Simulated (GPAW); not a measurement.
The system is Mo2C.

```xyz
3
Lattice="3.0560 0.0000 0.0000 -1.5280 2.6466 0.0000 0.0000 0.0000 4.6390" Properties=species:S:1:pos:R:3 pbc="T T T"
Mo    1.5280    0.8822    3.4803
Mo    0.0000    1.7644    1.1587
C     0.0000    0.0000    2.3195
```

The cell comes from a database or a generator and needn't be the stable form of this composition.

```yaml
Program: GPAW 26.7.0
Task: relaxation of cell and atoms
Functional: PBEsol
Potentials_or_basis: PAW data sets generated in the run's folder for this functional
Cutoff: 800 eV
Basis: pw
k_mesh: 7 × 7 × 4
Occupations: fermi-dirac, width 0.05 eV
Spin: no spin polarisation
```

At the start: pressure -6.1 GPa; volume 12.51 Å³/atom.

Where does the relaxation end?

Over 7 steps the energy falls by 5.1 meV/atom and the volume is 12.24 Å³/atom (-2.2 %); space group P-3m1 (No. 164, to 0.05 Å).

Step by step:
| step | energy change (eV) | largest force (eV/Å) | pressure (GPa) | volume (Å³) |
| --- | --- | --- | --- | --- |
| 1 | 0.0000 | 0.0870 | -6.14 | 37.52 |
| 2 | -0.0081 | 0.0152 | -4.01 | 37.26 |
| 3 | -0.0140 | 0.1411 | -0.13 | 36.79 |
| 4 | -0.0145 | 0.1009 | 0.04 | 36.75 |
| 5 | -0.0150 | 0.0002 | 0.04 | 36.70 |
| 6 | -0.0150 | 0.0030 | 0.01 | 36.71 |
| 7 | -0.0152 | 0.0075 | -0.07 | 36.71 |

Final structure:
```
Mo C
1.0
     3.03148    0.00000    0.00000
    -1.51574    2.62534    0.00000
     0.00000    0.00000    4.61260
Mo C
2 1
Direct
  0.66667 0.33333 0.75158
  0.33333 0.66667 0.24842
  0.00000 0.00000 0.50000
```

Caveat: the real-space grid changes only in steps as the cell moves.

Timing: the PBEsol cell relaxation behind this (3 atoms in its input) needed 4.7 min (wall time) on one thread of Intel Xeon at 2.5 GHz (Skylake/Cascade Lake). The host was shared with other jobs, which can slow a run.
